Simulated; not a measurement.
TePt under changes of volume

One of the cells (22.651 Å³/atom); the others are scaled copies at fixed shape and fractional positions:

```xyz
4
Lattice="1.9816 1.1441 6.6610 -1.9816 1.1441 6.6610 0.0000 -2.2881 6.6610" Properties=species:S:1:pos:R:3 pbc="T T T"
Pt    0.0000    0.0000    2.5911
Pt    0.0000    0.0000   17.3920
Te    0.0000    0.0000    8.0332
Te    0.0000    0.0000   11.9499
```

* Program: an electronic-structure code
* Functional: r2SCAN
* Potentials or basis: all-electron LAPW, scalar-relativistic
* Cutoff: 288 eV (chosen from the basis error)
* Basis error allowed: 0.002 eV/atom
* k mesh: 8 × 8 × 8
* Occupations: fermi-dirac, width 0.05 eV
* Spin: no spin polarisation

```tsv
volume (Å³/atom)	energy over the lowest point (meV/atom)	pressure (GPa)	largest force (eV/Å)
21.292	65.52	12.6	0.983
21.745	35.33	8.9	0.667
22.198	?	?	?
22.651	3.63	2.6	0.118
23.104	0.00	0.0	0.121
23.557	3.32	-2.3	0.337
24.010	12.77	-4.3	0.535
```

**Question.** What does the run at 22.198 Å³/atom give?

**Answer.** Energy over the lowest point 15.06 meV/atom; pressure 5.6 GPa; largest force 0.380 eV/Å.

Worked out: A Birch-Murnaghan fit of order 3 (a polynomial in V^(-2/3)) to the other rows has its minimum at 23.11 Å³/atom with B0 = V·E''(V) = 125 GPa and B' = 5.1 at fixed shape and positions, which overstates the stiffness. It gives 15.07 meV/atom at 22.198 Å³/atom, against the run's 15.06, and -dE/dV = 5.5 GPa, against 5.6.

Energies are extrapolated to zero smearing.

Run times: 7 timed runs behind this (r2SCAN single point; inputs of 4 atoms) needed 63 to 75 s of wall time each (median 71 s), on 2 threads of Arm Neoverse V1. Launch command: `dft run input.yaml --threads 2 --pin off --max-ram 8192MiB --backend cpu --events-out ev --progress --plain --runs-dir out`. The hosts were shared, and the program was a development build.
